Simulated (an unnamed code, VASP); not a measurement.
## SrTe in VASP and in the unnamed code

```
Sr Te
1.0
     4.08792    0.00000    0.00000
     0.00000    4.08792    0.00000
     0.00000    0.00000    4.08792
Sr Te
1 1
Cartesian
  0.0000 0.0000 0.0000
  2.0440 2.0440 2.0440
```

The cell comes from a database or a generator and needn't be the stable form of this composition.

Alike in both runs: task single point; functional PBE; k mesh 4 × 4 × 4; occupations gaussian, width 0.1 eV; no spin polarisation.

```csv
,VASP,unnamed code
version,VASP 6.6.1,unnamed code
potentials or method,"VASP PAW PBE potentials, release 64 (Sr_sv, Te)","scalar-relativistic, plane waves, PAW"
plane-wave cutoff (eV),520,420
valence electrons in the cell,16,26
```

|  | VASP | unnamed code | unnamed code less VASP |
| --- | --- | --- | --- |
| gap on the k mesh at the Fermi level (eV) | 0.44 | 0.46 | +0.019 |
| least direct gap on the mesh (eV) | 0.44 | 0.46 | +0.019 |
| pressure (GPa) | 0.3 | 0.2 | -0.13 |

With one functional, cell and mesh, what is left measures potentials, basis and numerics. The two sets of potentials don't hold the same shells in valence.

Caveats: spin-orbit coupling is left out, which moves the levels of the heavy elements. A k mesh can miss the band edges. PBE gaps usually lie below the measured ones, often by a third to a half.
